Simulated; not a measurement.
An input and the part of its output that reports the observables at the nuclei.

The cell is a computed structure from the Materials Project (it need not be an observed phase).

```yaml
crystal:
  lattice:
    - [9.6080553898, 0.0, 0.0]
    - [0.0, 7.47272249, 0.0]
    - [-2.1248247488, 0.0, 6.7760518912]
  atoms:
    - { symbol: La, position: [0.38246991, 0.64463916, 0.08357122] }
    - { symbol: La, position: [0.38246991, 0.85536084, 0.58357122] }
    - { symbol: La, position: [0.9782943, 0.37522576, 0.76528353] }
    - { symbol: La, position: [0.61753009, 0.35536084, 0.91642878] }
    - { symbol: La, position: [0.9782943, 0.12477424, 0.26528353] }
    - { symbol: La, position: [0.0217057, 0.62477424, 0.23471647] }
    - { symbol: La, position: [0.61753009, 0.14463916, 0.41642878] }
    - { symbol: La, position: [0.0217057, 0.87522576, 0.73471647] }
    - { symbol: Ge, position: [0.29802105, 0.41167992, 0.54017748] }
    - { symbol: Ge, position: [0.29802105, 0.08832008, 0.04017748] }
    - { symbol: Ge, position: [0.70197895, 0.91167992, 0.95982252] }
    - { symbol: Ge, position: [0.70197895, 0.58832008, 0.45982252] }
    - { symbol: O, position: [0.59189279, 0.7727497, 0.44728251] }
    - { symbol: O, position: [0.11016937, 0.1376436, 0.99031524] }
    - { symbol: O, position: [0.88983063, 0.8623564, 0.00968476] }
    - { symbol: O, position: [0.88624882, 0.12119851, 0.55099419] }
    - { symbol: O, position: [0.40810721, 0.2272503, 0.55271749] }
    - { symbol: O, position: [0.11016937, 0.3623564, 0.49031524] }
    - { symbol: O, position: [0.63072799, 0.04505548, 0.75006801] }
    - { symbol: O, position: [0.11375118, 0.87880149, 0.44900581] }
    - { symbol: O, position: [0.36927201, 0.54505548, 0.74993199] }
    - { symbol: O, position: [0.29132708, 0.92360201, 0.85574334] }
    - { symbol: O, position: [0.40810721, 0.2727497, 0.05271749] }
    - { symbol: O, position: [0.88624882, 0.37880149, 0.05099419] }
    - { symbol: O, position: [0.63072799, 0.45494452, 0.25006801] }
    - { symbol: O, position: [0.59189279, 0.7272503, 0.94728251] }
    - { symbol: O, position: [0.36927201, 0.95494452, 0.24993199] }
    - { symbol: O, position: [0.11375118, 0.62119851, 0.94900581] }
    - { symbol: O, position: [0.70867292, 0.07639799, 0.14425666] }
    - { symbol: O, position: [0.70867292, 0.42360201, 0.64425666] }
    - { symbol: O, position: [0.88983063, 0.6376436, 0.50968476] }
    - { symbol: O, position: [0.29132708, 0.57639799, 0.35574334] }
kpoints:
  mp_grid: { grid: [3, 3, 4] }
scf:
  occupations: { method: fermi_dirac, width: 0.02 }
hamiltonian:
  xc: r2scan
  pseudopotentials: { kind: paw }
output:
  forces: true
  stress: true
  populations: true
  efg:
    quadrupole_moments_barn: { La: 0.206, Ge: -0.196, O: -0.02558 }
    contact_densities: true
  write_density: true
  write_potential: true
  elf: true
  volumetric_format: npy
```

```sh
dft run input.yaml --threads 1 --pin off --max-ram 3072MiB --backend cpu --events-out ev --progress --plain --runs-dir out
```

Of the output, the block on the nuclei alone is shown; the set-up, the SCF iterations, energies, forces and stress are cut. One atom of each set with nearly equal values is shown.

```
--- PAW observables at the nuclei: V_zz in 10²¹ V/m², potentials from the cell's mean, atoms counted from 1 ---
  atom   1  La V_zz =   -13.227672   η = 0.6315   by run symmetry: allowed   C_q = -65.8878 MHz
            electrostatic potential = -9874.350616 V   contact ρ = 2245800.830614 e/Å³
  atom   3  La V_zz =   -13.923937   η = 0.6288   by run symmetry: allowed   C_q = -69.3559 MHz
            electrostatic potential = -9874.811541 V   contact ρ = 2245801.706065 e/Å³
  atom   9  Ge V_zz =    +6.929058   η = 0.8293   by run symmetry: allowed   C_q = -32.8386 MHz
            electrostatic potential = -4324.320538 V   contact ρ = 210026.545088 e/Å³
  atom  13  O  V_zz =    +9.017909   η = 0.1360   by run symmetry: allowed   C_q = -5.5778 MHz
            electrostatic potential = -626.398900 V   contact ρ = 2152.679604 e/Å³
  atom  14  O  V_zz =    +7.542680   η = 0.2038   by run symmetry: allowed   C_q = -4.6653 MHz
            electrostatic potential = -625.932277 V   contact ρ = 2152.264066 e/Å³
  atom  16  O  V_zz =    -0.672515   η = 0.2706   by run symmetry: allowed   C_q = +0.4160 MHz
            electrostatic potential = -627.010608 V   contact ρ = 2152.832558 e/Å³
  atom  19  O  V_zz =    +7.445682   η = 0.2353   by run symmetry: allowed   C_q = -4.6053 MHz
            electrostatic potential = -626.360211 V   contact ρ = 2152.271144 e/Å³
  atom  22  O  V_zz =    +7.135583   η = 0.0411   by run symmetry: allowed   C_q = -4.4135 MHz
            electrostatic potential = -626.101198 V   contact ρ = 2152.051710 e/Å³
```

Hardware: 1 thread of Arm Neoverse V2 (aarch64; 8 cores open to the job, memory cap 3.0 GiB, no GPU), a shared host with a load of 0.6 a core. Wall time 5.5 min, CPU time 5.5 min, peak memory 2.3 GiB.

Without spin–orbit coupling (the program notes it for La) the gradients can shift by some per cent, and by up to a factor of two, as the program warns.
